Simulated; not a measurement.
## GaPt3: computed properties

All numbers below come from DFT PBE, scalar-relativistic, plane waves, PAW.

Plane waves to 420 eV, a k mesh through Γ of 12×12×12 on the computed 4-atom cell and Gaussian smearing (0.10 eV); no spin polarisation.

The structure is relaxed at this level of theory with its symmetry kept. Whether it is the stable form of this composition wasn't checked.

```
Ga Pt
1.0
     3.94247    0.00000    0.00000
     0.00000    3.94247    0.00000
     0.00000    0.00000    3.94247
Ga Pt
1 3
Direct
  0.00000 0.00000 0.00000
  0.00000 0.50000 0.50000
  0.50000 0.50000 0.00000
  0.50000 0.00000 0.50000
```

(1) Formation energy from the elements' standard states (uncorrected)?

(2) Density of states at the Fermi level?

(3) Löwdin character within 0.5 eV of the Fermi level?

(4) Bader charges (e)?

Spin-orbit coupling is left out, which matters for the bands of heavy elements.

## Answers

(1) -0.427 eV/atom.

(2) 3.01 states/eV per cell.

(3) Pt 5d 85 %.

(4) Ga (1 in the cell) 0.93, Pt (3 in the cell) -0.31.

Cost: 1 run of about 0.88 core-minutes, on Arm Neoverse V2 (shared hosts).